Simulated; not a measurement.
# Property card for NbH$_{2}$

The calculation used an electronic-structure code, DFT PBE, scalar-relativistic, plane waves, PAW.

Cutoff 420 eV; k points 16×16×16 on the computed 3-atom cell (Γ-centred); Gaussian smearing, width 0.10 eV; no spin polarisation.

The structure is relaxed at this level of theory with its symmetry kept. Whether it is the stable form of this composition wasn't checked.

```
Nb H
1.0
     0.00000    2.27993    2.27993
     2.27993    0.00000    2.27993
     2.27993    2.27993    0.00000
Nb H
1 2
Direct
  0.00000 0.00000 0.00000
  0.25000 0.25000 0.25000
  0.75000 0.75000 0.75000
```

Formation energy from the elements' standard states (uncorrected)?

-0.245 eV/atom.

Density of states at the Fermi level?

0.97 states/eV per cell.

Löwdin character within 0.5 eV of the Fermi level?

Nb 4d 96 %.

Bader charges (e)?

Nb (1 in the cell) 1.25, H (2 in the cell) -0.63.

Cost: 1 run of about 0.42 core-minutes, on AMD EPYC 7R43 (Zen 3) (shared hosts).